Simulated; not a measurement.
# NiF2: the cost of one run

Method: DFT r2SCAN, scalar-relativistic, plane waves, PAW.

### 1 The starting structure

It takes space group Pnnm (No. 58, orthorhombic). The conventional cell has a = 4.585 Å, b = 4.676 Å, c = 3.080 Å, α = 90.00°, β = 90.00°, γ = 90.00°. Around Ni (site symmetry 2/m) lie 6 F at 1.99 to 2.01 Å. F (site symmetry m) is surrounded by 3 Ni at 1.99 to 2.01 Å.

As a file:

```xyz
6
Lattice="4.5849 0.0000 0.0000 0.0000 4.6763 0.0000 0.0000 0.0000 3.0795" Properties=species:S:1:pos:R:3 pbc="T T T"
Ni    0.0000    0.0000    0.0000
Ni    2.2925    2.3382    1.5398
F     1.3200    1.4925    0.0000
F     0.9725    3.8307    1.5398
F     3.2650    3.1838    0.0000
F     3.6124    0.8456    1.5398
```

The structure rests on an entry of the Materials Project (structure only); cell or positions may have been set otherwise for this series.

### 2 Relaxing cell and atoms: NiF2, moments +−

File input.yaml:

```yaml
crystal:
  lattice:
    - [4.58494077, 0.0, 0.0]
    - [0.0, 4.67632614, 0.0]
    - [0.0, 0.0, 3.0795428]
  atoms:
    - { symbol: Ni, position: [0.0, 0.0, 0.0], spin: 2.0 }
    - { symbol: Ni, position: [0.5, 0.5, 0.5], spin: -2.0 }
    - { symbol: F, position: [0.28789257, 0.31916763, 0.0] }
    - { symbol: F, position: [0.21210743, 0.81916763, 0.5] }
    - { symbol: F, position: [0.71210743, 0.68083237, 0.0] }
    - { symbol: F, position: [0.78789257, 0.18083237, 0.5] }
magnetization:
  spin_polarized: true
scf:
  occupations: { method: gaussian, width: 0.02 }
output:
  forces: true
  stress: true
  populations: true
  write_density: true
  write_potential: true
  elf: true
  volumetric_format: npy
hamiltonian:
  xc: r2scan
relax:
  f_tol: 0.01
  cell: { stress_tol: 0.05 }
kpoints:
  mp_grid: { grid: [5, 5, 7] }
```

Command:

```bash
dft run input.yaml --threads 4 --pin off --max-ram 8192MiB --backend cpu --events-out ev --progress --plain --runs-dir out
```

What time and memory should one allow on 4 threads of Intel Xeon Platinum 8488C (Sapphire Rapids), shared host?

About 1.8 min, with a peak of 0.81 GiB.
